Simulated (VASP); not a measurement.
The system is CaHg.

```
CELL_PARAMETERS angstrom
3.75466 0.00000 0.00000
0.00000 3.75466 0.00000
0.00000 0.00000 3.75466
ATOMIC_POSITIONS crystal
Ca 0.00000 0.00000 0.00000
Hg 0.50000 0.50000 0.50000
```

The cell comes from a database or a generator and needn't be the stable form of this composition.

Program: VASP 6.6.1. Alike in all runs: task single point; potentials or basis VASP PAW PBE potentials, release 64 (Ca_sv, Hg); no spin polarisation; cell as given; k mesh 6 × 6 × 6; cutoff (eV) 520; smearing methfessel-paxton 0.1 eV.

Problem. Order these runs on this cell by their pressure, lowest first.
A. level BLYP
B. level PBE
C. level PBEsol

Solution. C (-0.7 GPa), B (1.8 GPa), A (3.7 GPa).

Caveats: the PAW data sets were made with another functional, which shifts forces and pressure a little (some runs).

Timing: 3 timed runs behind this (inputs of 2 atoms) took 13 to 21 s of wall time each, on one MPI rank of Intel Xeon Platinum 8259CL (Skylake/Cascade Lake). The hosts were shared with other jobs, which can slow a run.
